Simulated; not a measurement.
**Deforming LaP**

```xyz
2
Lattice="0.0000 3.0125 3.0125 3.0125 0.0000 3.0125 3.0125 3.0125 0.0000" Properties=species:S:1:pos:R:3 pbc="T T T"
La    0.0000    0.0000    0.0000
P     3.0125    3.0125    3.0125
```

Atoms are numbered in the order listed.

Conventional cell: a = 6.025 Å, b = 6.025 Å, c = 6.025 Å, α = 90.00°, β = 90.00°, γ = 90.00°. La (atom 1) has 6 P at 3.01 Å as nearest neighbours. P (atom 2) is surrounded by 6 La at 3.01 Å.

The cell is COD entry 1538844, as deposited and not checked against the literature; nothing was relaxed.

No spin–orbit coupling, which matters for the heavy atoms here.

All numbers below come from DFT, PBE, all-electron LAPW, scalar-relativistic.

Settings: a Γ-centred 10×10×10 k mesh, Fermi–Dirac smearing of 0.05 eV, basis error target 0.5 meV/atom, no spin polarisation.

The unchanged cell is at 1.04 GPa.

In a metal, stresses and small energies carry noise from the k mesh.

x, y and z are the Cartesian axes of the cell as listed; fractional coordinates follow a strain, and an engineering shear is twice the off-diagonal strain component.

Problem. One change gave: energy change +2 meV/atom; stress change (xx, yy, zz, yz, xz, xy) 0.73, 0.73, -1.35, 0.00, 0.00, 0.00 GPa, compression positive. Which change was it?
A. z strained by +1 % at fixed volume
B. atom 2 (P) moved by (0.0000, 0.0000, 0.0500) Å
C. z strained by -3 % at fixed volume

Solution. A. For z strained by -3 % at fixed volume: energy change +18 meV/atom; stress change (xx, yy, zz, yz, xz, xy) -1.98, -1.98, 5.01, 0.00, 0.00, 0.00 GPa, compression positive. For atom 2 (P) moved by (0.0000, 0.0000, 0.0500) Å: energy change +1 meV/atom; stress change (xx, yy, zz, yz, xz, xy) -0.04, -0.04, 0.18, 0.00, 0.00, 0.00 GPa, compression positive; change of the force on P2 (0.000, 0.000, -0.121) eV/Å.

Problem. What force constant does this one finite step give for P2 along its displacement (all its periodic images move with it)?

Solution. k = −ΔF·u/|u|² = 2.41 eV/Å², so the force pulls the atom back.

Time and hardware: 4 timed runs behind this (inputs of 2 atoms) needed 14 to 33 s of wall time each, on one thread (processor not recorded). The program was a development build.
